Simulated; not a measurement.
**What moves the pressure of NbRu?**

```
CELL_PARAMETERS angstrom
3.18400 0.00000 0.00000
0.00000 3.18400 0.00000
0.00000 0.00000 3.18400
ATOMIC_POSITIONS crystal
Nb 0.00000 0.00000 0.00000
Ru 0.50000 0.50000 0.50000
```

Atoms are numbered in the order listed.

The cell is COD entry 1523398, as deposited and not checked against the literature; nothing was relaxed.

Spin polarisation is left out, and whether a magnetic state lies lower isn't shown here.

Theory: DFT, PBE, all-electron LAPW, scalar-relativistic.

The runs use a Γ-centred 11×11×11 k mesh, Fermi–Dirac smearing of 0.03 eV, basis error target 0.25 meV/atom, no spin polarisation.

In this reference run the pressure is -2.4 GPa (positive in compression). Each change below is made alone, on the same k mesh, with fractional coordinates held unless an atom is moved; x, y and z are the Cartesian axes.

(1) Order the changes by the shift of the pressure, most negative first.
A. volume scaled by 1.03
B. z strained by -1 % at fixed volume
C. atom 2 (Ru) moved by (0.0800, 0.0000, 0.0000) Å
D. volume scaled by 0.97

Answers

(1) A (-6.2 GPa), B (0.0 GPa), C (+0.4 GPa), D (+7.3 GPa).

Run times: 5 timed runs behind this (inputs of 2 atoms) took 16 to 99 s of wall time each (median 25 s), on one thread of Arm Neoverse V1 (where recorded). Launch command of the longest: `dft run input.yaml --threads 1 --pin off --max-ram 2048MiB --backend cpu --events-out ev --progress --plain --runs-dir out`. Some hosts were shared, and the program was a development build.
